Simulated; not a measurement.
A plane-wave DFT run (scalar-relativistic PAW potentials unless the input names others): input and command.

```yaml
crystal:
  lattice:
    - [-2.5762035013, 2.5762035013, 3.873860204]
    - [2.5762035013, -2.5762035013, 3.873860204]
    - [2.5762035013, 2.5762035013, -3.873860204]
  atoms:
    - { symbol: Si, position: [0.0, 0.0, 0.0] }
    - { symbol: Si, position: [0.75, 0.25, 0.5] }
    - { symbol: O, position: [0.9670112602, 0.625, 0.8420112602] }
    - { symbol: O, position: [0.375, 0.2170112602, 0.3420112602] }
    - { symbol: O, position: [0.7829887398, 0.125, 0.1579887398] }
    - { symbol: O, position: [0.875, 0.0329887398, 0.6579887398] }
basis:
  ecutwfc: 420
kpoints:
  mp_grid: { grid: [6, 6, 6], kspacing: 0.3 }
hamiltonian:
  xc: pbe
scf:
  occupations: { method: gaussian, width: 0.05 }
  max_iter: 100
output:
  forces: true
  eigenvalues: true
  stress: true
```

```bash
dft run input.yaml --threads 2 --pin off --max-ram 5120MiB --backend cpu --events-out ev --progress --plain --runs-dir out
```

What will the program do with this input?

The program refuses it, because of a mesh typed together with a spacing (kpoints.mp_grid.kspacing: not typed → 0.3). Without that key it is accepted.

Abridged log:
```
Error: invalid value for `kpoints.mp_grid.kspacing`: mutually exclusive with `grid` — set one or the other
```